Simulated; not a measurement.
**CdSiP2: ab initio molecular dynamics**

Theory: DFT PBE, scalar-relativistic, plane waves, PAW. Cutoff 420 eV, shifted (0.5, 0.5, 0.5 steps) 2×2×2 k-points, Fermi–Dirac smearing of 0.1 eV. The mesh is coarse. No spin polarisation.

16 atoms, starting at 1.04 times the perfect crystal's volume (space group I-42d, the cell as given, not relaxed at this level); Nosé–Hoover thermostat at 1200 K, fixed cell; 89 steps of 3 fs. The run is short and not equilibrated.

First frame:

```
Cd Si P
1.0
     2.88103    2.88103   -5.31763
     2.88103    2.88103    5.31763
     5.76207   -5.76207    0.00000
Cd Si P
4 4 8
Direct
  0.00000 0.50000 0.75000
  0.50000 0.00000 0.25000
  0.00000 0.00000 0.00000
  0.50000 0.50000 0.50000
  0.50000 0.50000 0.00000
  0.00000 0.00000 0.50000
  0.00000 0.50000 0.25000
  0.50000 0.00000 0.75000
  0.60156 0.85156 0.97656
  0.10156 0.35156 0.47656
  0.64844 0.39844 0.22656
  0.14844 0.89844 0.72656
  0.14844 0.39844 0.02344
  0.64844 0.89844 0.52344
  0.60156 0.35156 0.77344
  0.10156 0.85156 0.27344
```

- Mean temperature over the second half: 918 K
- Mean pressure over the second half (kinetic part included): 0.3 GPa
- Mean potential energy above the perfect crystal (as given, at volume ratio 1; besides heat the difference comes from the volume, 4 % larger, and the crystal's own forces of up to 0.15 eV/Å and pressure of 1.7 GPa; its own run had another smearing, without effect beside its gap): 113 meV/atom
- Drift of the conserved energy over the run: 0.72 meV/atom
- Mean-square drift of Cd from first to last step (mean shift of all atoms removed): 0.05 Å²
- Mean-square drift of P from first to last step (mean shift of all atoms removed): 0.05 Å²
- Mean-square drift of Si from first to last step (mean shift of all atoms removed): 0.06 Å²

Pair distribution functions g(r), second half of the run, up to half the cell's height:

| r (Å) | Cd-P | P-Si |
| --- | --- | --- |
| 1.95 | 0.0 | 0.0 |
| 2.05 | 0.0 | 0.7 |
| 2.15 | 0.0 | 3.8 |
| 2.25 | 0.0 | 11.3 |
| 2.35 | 0.4 | 8.4 |
| 2.45 | 4.9 | 2.0 |
| 2.55 | 6.6 | 0.5 |
| 2.65 | 4.5 | 0.2 |
| 2.75 | 1.9 | 0.0 |
| 2.85 | 1.3 | 0.0 |
| 2.95 | 0.7 | 0.0 |
| 3.05 | 0.4 | 0.0 |
| 3.15 | 0.0 | 0.0 |

Along the run (potential energy from its first value; pressure with the kinetic part):

| t (fs) | T (K) | ΔE_pot (meV/atom) | P (GPa) |
| --- | --- | --- | --- |
| 0.0 | 1200 | 0.0 | -0.6 |
| 9.0 | 944 | 31.5 | -0.3 |
| 18.0 | 536 | 81.6 | 0.0 |
| 27.0 | 436 | 94.3 | -0.2 |
| 36.0 | 515 | 85.8 | -0.6 |
| 45.0 | 542 | 84.7 | -0.6 |
| 54.0 | 537 | 88.3 | -0.4 |
| 63.0 | 625 | 81.3 | -0.5 |
| 72.0 | 788 | 66.3 | -0.8 |
| 81.0 | 774 | 74.1 | -0.9 |
| 90.0 | 553 | 106.4 | -0.5 |
| 99.0 | 528 | 113.3 | -0.4 |
| 108.0 | 740 | 92.0 | -0.6 |
| 117.0 | 869 | 81.8 | -0.6 |
| 126.0 | 787 | 96.7 | -0.1 |
| 135.0 | 640 | 118.4 | 0.4 |
| 144.0 | 688 | 115.7 | 0.5 |
| 153.0 | 882 | 95.5 | 0.1 |
| 162.0 | 797 | 109.7 | 0.1 |
| 171.0 | 560 | 141.9 | 0.4 |
| 180.0 | 640 | 134.8 | 0.1 |
| 189.0 | 840 | 114.1 | -0.4 |
| 198.0 | 841 | 118.7 | -0.4 |
| 207.0 | 713 | 138.6 | 0.0 |
| 216.0 | 810 | 131.2 | 0.1 |
| 225.0 | 1186 | 91.0 | 0.0 |
| 234.0 | 1393 | 73.0 | 0.3 |
| 243.0 | 1318 | 88.8 | 0.8 |
| 252.0 | 1167 | 112.6 | 1.1 |
| 261.0 | 1141 | 120.2 | 0.8 |

Wall times with 16 atoms in the input: PBE single point, 1.4 s; PBE dynamics run, 81 s. They ran on 4 threads (processor not recorded). Launch command: `dft run input.yaml --threads 4 --pin off --max-ram 5120MiB --backend cpu --events-out ev --progress --plain --runs-dir out`. This isn't a like-for-like benchmark. The program was a development build.
